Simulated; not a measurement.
**Li6TeO6: gradients before and after relaxing the atoms**

Start: a computed structure from the Materials Project (it need not be an observed phase).

Space group R-3:H (No. 148); a = 7.8576, c = 6.9297 Å, γ = 120.00°.

```csv
site,Wyckoff,site symmetry,x,y,z
Li,18f,1,0.0267,0.2679,0.6744
Te,3a,-3.,0.0000,0.0000,0.0000
O,18f,1,0.2726,0.4424,0.5068
```

One atom of each set is listed; the run and its k-mesh use a cell of 13 atoms with edges of 5.09, 5.09, 5.09 Å.

The numbers come from a DFT calculation (PBE, plane waves and PAW, scalar-relativistic, 420 eV cutoff, Γ-centred 4×4×4 k-points, Fermi–Dirac smearing 0.02 eV).

The largest force at the start is 0.55 eV/Å. Relaxing the ions at fixed cell moves them by 0.054 Å at most (atom 4, Li) and 0.040 Å rms.

```csv
site,moved (Å),first shell before,first shell after,V_zz before (10²¹ V/m²),η before
Li,0.054,5 O at 1.94–2.38 Å; also 3 Li at 2.57–2.63 Å,5 O at 1.94–2.33 Å; also 2 Li at 2.60 Å,-0.15,0.32
Te,0.000,6 O at 1.93 Å,6 O at 1.95 Å,0.72,0.00
O,0.023,"1 Te at 1.93 Å, 5 Li at 1.94–2.38 Å","5 Li at 1.94–2.33 Å, 1 Te at 1.95 Å",10.23,0.10
```

Question: What are V_zz and η after the relaxation?

Answer: 

```json
{"site": "Li", "V_zz after": "-0.16", "η after": "0.37", "change of V_zz": "-0.01"}
{"site": "Te", "V_zz after": "0.64", "η after": "0.00", "change of V_zz": "-0.08"}
{"site": "O", "V_zz after": "10.61", "η after": "0.10", "change of V_zz": "+0.38"}
```

The largest change of V_zz is on O, from 10.23 to 10.61. In per cent, |V_zz| changes by -11 on Te, +4 on O (all sites that start above 0.5).

Without spin–orbit coupling the gradients at and beside Te can be off by some per cent, at some sites by more. With these PAW files V_zz is typically within 2 to 3 % of all-electron values, but misses above 10 % occur on Li.
Before: At this cell the PBE pressure is 6 GPa, so with PBE the cell would grow if it were relaxed. The entry's cell may itself be off.

Timing: of two timed runs behind this (inputs of 13 atoms), the shorter took 11 s of wall time and the longer 27 s, on one thread of Arm Neoverse V1. Launch command: `dft run input.yaml --threads 1 --pin off --max-ram 2560MiB --backend cpu --events-out ev --progress --plain --runs-dir out`. The hosts were shared, so the times are rough. The program was a development build.
